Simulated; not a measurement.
The system is InGaAs2.

```xyz
4
Lattice="2.1144 1.2208 6.9005 -2.1144 1.2208 6.9005 0.0000 -2.4415 6.9005" Properties=species:S:1:pos:R:3 pbc="T T T"
In    0.0000    0.0000   12.9355
As    0.0000    0.0000   10.2598
As    0.0000    0.0000    0.0983
Ga    0.0000    0.0000    2.5833
```

The cell comes from a database or a generator and needn't be the stable form of this composition.

```yaml
Program: an electronic-structure code
Task: single point
Functional: PBE
Potentials_or_basis: built-in PAW
Cutoff: "420 eV (not typed: the program's choice for these potentials)"
k_mesh: 7 × 7 × 7
Occupations: fermi-dirac, width 0.05 eV
Spin: no spin polarisation
```

On this cell: pressure -0.1 GPa; largest force 0.053 eV/Å; band gap on the k mesh none (metal or under the smearing width).

The same run follows on a disturbed copy (atoms moved at random, drawn with an rms of 0.05 Å):

```
In As Ga
1.0
     2.11442    1.22076    6.90051
    -2.11442    1.22076    6.90051
     0.00000   -2.44152    6.90051
In As Ga
1 2 1
Direct
  0.62281 0.61824 0.62774
  0.50341 0.50115 0.48795
  0.00526 0.99997 0.00667
  0.11663 0.12416 0.13350
```

What changes?

The energy (extrapolated to zero smearing) moves by +9.2 meV/atom; pressure 0.0 GPa; largest force 0.736 eV/Å; band gap on the k mesh none (metal or under the smearing width).

Forces in eV/Å, atoms in the order of the input:
```
In   0.016  0.060  0.485
As  -0.133 -0.373 -0.621
As  -0.025 -0.050  0.138
Ga   0.142  0.362 -0.002
```

Stress tensor (GPa, compression positive):
```
-0.10  0.11 -0.08
 0.11 -0.69 -0.27
-0.08 -0.27  0.92
```

Timing: of two timed runs behind this (PBE single point; inputs of 4 atoms), the shorter needed 3.6 s of wall time and the longer 13 s, on 2 threads of Intel Xeon Platinum 8581C (Emerald Rapids). Launch command: `dft run input.yaml --threads 2 --pin off --max-ram 5120MiB --backend cpu --events-out ev --progress --plain --runs-dir out`. The hosts were shared with other jobs. The program was a development build.
